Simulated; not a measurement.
TaSeS, DFT, PBEsol, all-electron LAPW, scalar-relativistic, on 1 thread of Intel(R) Xeon(R) Platinum 8488C (Sapphire Rapids) (shared host).

Command: `dft run input.yaml --threads 1 --pin off --max-ram 3072MiB --backend cpu --events-out ev --progress --plain --runs-dir out`

```yaml
crystal:
  lattice:
    - [3.4333277683, 0.0, 0.0]
    - [-1.7166638842, 2.9733490669, 0.0]
    - [0.0, 0.0, 6.39995]
  atoms:
    - { symbol: Ta, position: [-0.08, -0.04, 0.03878476] }
    - { symbol: Se, position: [0.6666666667, 0.3333333333, 0.743908] }
    - { symbol: S, position: [0.4133333333, 0.7066666667, 0.21730724] }
kpoints:
  mp_grid: { grid: [10, 10, 5] }
scf:
  occupations: { method: fermi_dirac, width: 0.05 }
hamiltonian:
  xc: pbesol
  pseudopotentials: { kind: all_electron, lapw: { basis_error: 0.001 } }
output:
  forces: true
  stress: true
  eigenvalues: true
  populations: true
```

(1) How large is the problem that the program sets up?

(2) About how long does it take, and how much memory?

Answers

(1) 141 irreducible k-points, 1933 plane waves at Γ, 50 bands.

(2) 5.6 min of wall time for 9 SCF iterations, with a peak of 1.7 GiB. Times on shared machines scatter by tens of per cent.
